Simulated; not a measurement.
Input of a run:

input.yaml

```yaml
crystal:
  lattice:
    - [0.0, 2.88574, 5.115665]
    - [2.630497, 0.0, 5.115665]
    - [2.630497, 2.88574, 0.0]
  atoms:
    - { symbol: Ge, position: [0.72649, 0.27351, 0.72649] }
    - { symbol: Ge, position: [0.27351, 0.72649, 0.27351] }
    - { symbol: Ge, position: [0.218133, 0.218133, 0.781867] }
    - { symbol: Ge, position: [0.781867, 0.781867, 0.218133] }
hamiltonian:
  xc: blyp
  pseudopotentials: { kind: paw }
  dispersion: d4
kpoints:
  mp_grid: { grid: [5, 5, 5] }
scf:
  occupations: { method: fermi_dirac, width: 0.05 }
output:
  forces: true
  stress: true
  eigenvalues: true
  write_density: true
  write_potential: true
  elf: true
  volumetric_format: npy
relax:
  f_tol: 0.01
  max_steps: 40
  cell: { stress_tol: 0.05 }
```

Potentials or basis: built-in PAW.

Run with:

```sh
$ dft run input.yaml --threads 2 --pin off --max-ram 5632MiB --backend cpu --events-out ev --progress --plain --runs-dir out
```

Estimate the space group after relaxing (to 0.05 Å).

Fmmm (No. 69).

What does it give for the relaxed cell?

a = 6.367 Å, b = 6.147 Å, c = 4.153 Å, α = 73.51°, β = 67.78°, γ = 38.72°.

Estimate the relaxed volume.

23.52 Å³/atom.

Step by step:
```csv
step,energy change (eV),largest force (eV/Å),volume (Å³)
1,0.0000,0.1165,77.67
2,-0.0084,0.0952,78.67
3,-0.0122,0.0667,79.78
4,-0.1202,0.7654,81.21
5,-0.1378,0.6434,90.36
6,-0.1851,0.3042,92.32
7,-0.2872,0.7513,95.78
8,-0.3396,0.3171,95.61
9,-0.3618,0.2454,94.47
10,-0.3684,0.0474,94.93
11,-0.3707,0.0377,94.84
12,-0.3749,0.0329,94.44
13,-0.3757,0.0160,94.27
14,-0.3760,0.0228,94.11
15,-0.3761,0.0252,94.12
16,-0.3762,0.0120,94.08
17,-0.3762,0.0009,94.09
18,-0.3762,0.0006,94.07
19,-0.3878,0.0013,94.07
20,-0.3880,0.0085,94.11
21,-0.3880,0.0013,94.09
22,-0.3880,0.0013,94.09
```

Caveat: the volume moved by over 15 %; the plane-wave basis is chosen anew once the cell has moved, so the energies of steps on either side of that aren't comparable; pairwise dispersion overbinds metals, which lowers pressure and volume; the PAW data sets come from PBE, with cores solved anew for the run's functional, which leaves a small shift of forces and pressure.

Run time: the BLYP+D4 cell relaxation behind this (4 atoms in its input) took 74 s of wall time on 2 threads of Arm Neoverse V1, with a peak memory of 0.41 GiB. The host was shared, and the program was a development build.
